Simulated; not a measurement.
CrCuSe₂ (R3m); spiral at 0.5 of the way from Γ to L.

```
Cr Cu Se
1.0
     1.83800    1.06117    6.45667
    -1.83800    1.06117    6.45667
     0.00000   -2.12234    6.45667
Cr Cu Se
1 1 2
Direct
  0.00000 0.00000 0.00000
  0.14400 0.14400 0.14400
  0.26100 0.26100 0.26100
  0.73900 0.73900 0.73900
```

Geometry: a structure as deposited in COD; nothing is relaxed.

Settings: LDA, 8×8×8 k mesh, Fermi–Dirac smearing of 0.05 eV, spiral q = (0.0000, -0.2500, 0.0000). PAW means the program on its default frozen-core files. Site moments are integrated in spheres about the atoms. Start moments (μB): Cr1 2.8.

Iteration by iteration:

| iteration | Harris–Foulkes energy less the last (meV) | density residual (eV) | ∫|m| (μB) |
| --- | --- | --- | --- |
| 1 | -2063.292 | 6.6e+01 | 2.3937 |
| 2 | -2990.133 | 1.3e+01 | 2.7483 |
| 3 | -296.936 | 1.8e+00 | 2.9753 |
| 4 | -684.610 | 1.1e+01 | 3.0434 |
| 5 | -15.213 | 4.0e-01 | 3.1371 |
| 6 | 6.661 | 5.1e-02 | 3.2004 |
| 7 | 15.406 | 1.1e-02 | 3.2140 |
| 8 | 7.905 | 2.5e-02 | 3.2205 |
| 9 | 0.312 | 2.2e-03 | 3.2274 |
| 10 | -0.456 | 3.4e-03 | 3.2389 |
| 11 | -0.126 | 8.4e-04 | 3.2366 |
| 12 | -0.070 | 2.9e-04 | 3.2390 |
| 13 | -0.054 | 1.8e-04 | 3.2396 |
| 14 | -0.031 | 3.4e-05 | 3.2400 |
| 15 | -0.001 | 6.3e-06 | 3.2400 |
| 16 | 0.000 | 2.9e-07 | 3.2400 |
| 17 | 0.000 | 7.0e-08 | 3.2400 |

Site moments (μB): Cr1 2.70, Cu2 0.01, Se3 -0.05, Se4 -0.02. Cell moment 2.84 μB in the turning frame.

The PAW files were made with PBE; the program remakes their cores once for the run's functional and then keeps them frozen. The runs typed with the search for lower states off end where their start leads. These are results for the start and cell typed. The real compound can order otherwise, in a larger cell, or not at all, since semilocal functionals at zero temperature often overstate magnetism.

Timing: the run behind this (4 atoms in its input) took 3.8 min on 2 threads of Arm Neoverse V2, with a peak memory of 1.5 GiB. The command was `dft run input.yaml --threads 2 --pin off --max-ram 6144MiB --backend cpu --events-out ev --progress --plain --runs-dir out`. The host was shared, and the program was a development build.
